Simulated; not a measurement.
A run of the program is set up as follows.

The input input.yaml:

```yaml
crystal:
  lattice:
    - [2.1144150349, 1.2207580896, 6.9005105933]
    - [-2.1144150349, 1.2207580896, 6.9005105933]
    - [0.0, -2.4415161791, 6.9005105933]
  atoms:
    - { symbol: In, position: [0.624858, 0.624858, 0.624858] }
    - { symbol: As, position: [0.495604, 0.495604, 0.495604] }
    - { symbol: As, position: [0.00475, 0.00475, 0.00475] }
    - { symbol: Ga, position: [0.124789, 0.124789, 0.124789] }
hamiltonian:
  xc: pbesol
  pseudopotentials: { kind: paw }
kpoints:
  mp_grid: { grid: [7, 7, 7] }
scf:
  occupations: { method: fermi_dirac, width: 0.05 }
output:
  forces: true
  stress: true
  eigenvalues: true
```

Potentials or basis: built-in PAW.

Launch:

```console
$ dft run input.yaml --threads 2 --pin off --max-ram 5632MiB --backend cpu --events-out ev --progress --plain --runs-dir out
```

(1) Predict the band gap on the k mesh.

(2) Estimate the largest force.

(3) Estimate the pressure.

Answers

(1) none (metal or under the smearing width).

(2) 0.036 eV/Å.

(3) -2.7 GPa.

Caveat: the PAW data sets come from PBE, with cores solved anew for the run's functional, which leaves a small shift of forces and pressure.
